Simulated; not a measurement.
Crystal: AlRh.

```
CELL_PARAMETERS angstrom
2.97732 0.00000 0.00000
0.00000 2.97732 0.00000
0.00000 0.00000 2.97732
ATOMIC_POSITIONS crystal
Rh 0.50000 0.50000 0.50000
Al 0.00000 0.00000 0.00000
```

The cell comes from a database or a generator and needn't be the stable form of this composition.

Base run:

- Program: an electronic-structure code
- Functional: PBEsol
- Potentials or basis: built-in PAW
- Cutoff: 420 eV (not typed: the program's choice for these potentials)
- k mesh: 9 × 9 × 9
- Occupations: fermi-dirac, width 0.05 eV
- Spin: no spin polarisation

Its results: band gap on the k mesh none (metal or under the smearing width); pressure -1.2 GPa.

The run is repeated on the same cell with these changes: functional from PBEsol to revPBE. What comes out?

Band gap on the k mesh none (metal or under the smearing width); pressure 7.6 GPa.

revPBE binds less tightly than PBEsol, so the same cell stands under more pressure.

Caveats: the PAW data sets come from PBE, with cores solved anew for the run's functional, which leaves a small shift of forces and pressure.

Wall-clock times with 2 atoms in the input: revPBE band structure, 0.95 s; PBEsol band structure, 0.96 s. They ran on 2 threads of Arm Neoverse V2. The times give a sense of scale, and aren't a controlled comparison. The hosts were shared, so the times are rough. The program was a development build.
